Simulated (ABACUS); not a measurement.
SnSe:

```xyz
2
Lattice="0.0000 3.0100 3.0100 3.0100 0.0000 3.0100 3.0100 3.0100 0.0000" Properties=species:S:1:pos:R:3 pbc="T T T"
Sn    0.0000    0.0000    0.0000
Se    3.0100    3.0100    3.0100
```

Measurements of this composition are mostly on another form, of space group No. 62.

```yaml
Program: ABACUS 3.10.1
Task: single point
Functional: PBEsol
Potentials_or_basis: PseudoDojo NC SR 0.4.1 PBEsol standard
Cutoff: 1184 eV
Density_cutoff: 4735 eV
Basis: plane waves
k_mesh: 8 × 8 × 8
Occupations: fermi-dirac, width 0.05 eV
Spin: no spin polarisation
```

On this cell: pressure -1.9 GPa; largest force zero by symmetry; band gap on the k mesh 0.64 eV, direct.

The same run follows on a disturbed copy (atoms moved at random, drawn with an rms of 0.05 Å):

```
Sn Se
1.0
     0.00000    3.01000    3.01000
     3.01000    0.00000    3.01000
     3.01000    3.01000    0.00000
Sn Se
1 1
Cartesian
  0.0262 -0.0361 -0.0484
  3.0363 3.0100 3.0145
```

Q: What does the disturbed cell give?

A: The energy moves by +0.0 meV/atom; pressure -1.9 GPa; largest force 0.005 eV/Å; band gap on the k mesh 0.64 eV, direct.

Forces on the atoms (eV/Å):
```
Sn   0.000  0.003  0.004
Se   0.000 -0.003 -0.004
```

Caveats: spin-orbit coupling is left out, which moves the levels of the heavy elements.

A k mesh can miss the band edges.

Timing: of two timed runs behind this (PBEsol single point; inputs of 2 atoms), the shorter needed 9.4 s of wall time and the longer 80 s, on 4 MPI ranks of Intel Xeon Platinum 8488C (Sapphire Rapids). Launch command: `OMP_NUM_THREADS=1 mpirun -np 4 abacus > log`. The hosts were shared with other jobs, which can slow a run.
